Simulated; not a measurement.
**What DFT gives for Ba$_{4}$NaB$_{3}$N$_{6}$**

```yaml
crystal:
  lattice:
    - [-3.94685, 3.94685, 3.94685]
    - [3.94685, -3.94685, 3.94685]
    - [3.94685, 3.94685, -3.94685]
  atoms:
    - { symbol: B, position: [0.00000, 0.50000, 0.50000] }
    - { symbol: B, position: [0.50000, 0.00000, 0.50000] }
    - { symbol: B, position: [0.50000, 0.50000, 0.00000] }
    - { symbol: Na, position: [0.00000, 0.00000, 0.00000] }
    - { symbol: Ba, position: [0.50000, 0.50000, 0.50000] }
    - { symbol: Ba, position: [0.50000, 0.00000, 0.00000] }
    - { symbol: Ba, position: [0.00000, 0.00000, 0.50000] }
    - { symbol: Ba, position: [0.00000, 0.50000, 0.00000] }
    - { symbol: N, position: [0.00000, 0.33110, 0.33110] }
    - { symbol: N, position: [0.33110, 0.00000, 0.33110] }
    - { symbol: N, position: [0.00000, 0.66890, 0.66890] }
    - { symbol: N, position: [0.66890, 0.00000, 0.66890] }
    - { symbol: N, position: [0.33110, 0.33110, 0.00000] }
    - { symbol: N, position: [0.66890, 0.66890, 0.00000] }
```

Method: r2SCAN, no spin polarisation; PAW, plane waves to 500 eV, 5×5×5 Γ-centred mesh, fermi-dirac occupations (width 0.1 eV), atoms fixed.

**Formation energy.** -1.18 eV an atom against the elements' usual phases (free molecules for gases, crystals otherwise, with no correction for O₂ or N₂), so it is bound against them; other compounds may still compete. Relaxing would lower it.
**Forces.** The largest is on N9 (and as large on other atoms): 0.78 eV/Å, components (-0.78, 0.00, 0.00). It makes 180° with the line to a nearest neighbour, B1 at 1.33 Å, pointing away from it.
**Charges.** Bader charges in e: Ba +1.50, Na +0.87, B +2.09, N -2.19. In the mean B gives up most and N takes most.
**Electronic structure.** The gap is 2.60 eV, indirect (the least direct gap found is 2.96 eV).

Origin: a database entry at a rescaled volume.

Timing: the run behind this (14 atoms in its input) took 2.8 min on one thread (processor not recorded). The program was a development build.
